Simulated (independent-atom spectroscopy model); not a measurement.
Simulated for a thin foil from relativistic binary-encounter-Bethe cross sections with tabulated yields, Coster-Kronig feeding and branching; no absorption or detector response. Only a fixed set of main lines is modelled (Kα, Kβ; from Sc Lℓ, Lη, Lα, Lβ1-4,6,15, Lγ1-3; from Gd Mα and Mβ, which are rough), and Siegbahn partners within 80 eV are merged at their weighted mean. Lines under 0.5 % are left out. Conditions: 60 keV beam, spectrum up to 20 keV.

Task: Every element of the compound shows at least one peak. Which elements are present, and in what ratio?

| energy (keV) | relative intensity |
| --- | --- |
| 1.041 | 40.6 |
| 1.582 | 94.6 |
| 1.633 | 26.2 |
| 2.307 | 100.0 |
| 2.464 | 6.2 |
| 6.753 | 1.8 |
| 7.650 | 40.0 |
| 8.607 | 3.2 |
| 8.709 | 16.7 |
| 8.847 | 4.2 |
| 9.048 | 6.9 |
| 10.144 | 3.0 |
| 10.490 | 1.8 |

In this model the signal per atom, relative to the largest, is 0.430 for the peak at 1.041, 1.00 for the peak at 1.582, 0.529 for the peak at 2.307.

Result: NaLuS₂. Assignments: 1.041 Na Kα1,2, 1.582 Lu Mα1,2, 1.633 Lu Mβ, 2.307 S Kα1,2, 2.464 S Kβ1,3, 6.753 Lu Lℓ, 7.650 Lu Lα1,2, 8.607 Lu Lβ4, 8.709 Lu Lβ1, 8.847 Lu Lβ3, 9.048 Lu Lβ2,15, 10.144 Lu Lγ1, 10.490 Lu Lγ2,3. Intensity over signal per atom gives Na 40.6/0.430 ≈ 95, Lu 94.6/1.00 ≈ 95, S 100.0/0.529 ≈ 190, in the ratio 1 : 1 : 2.
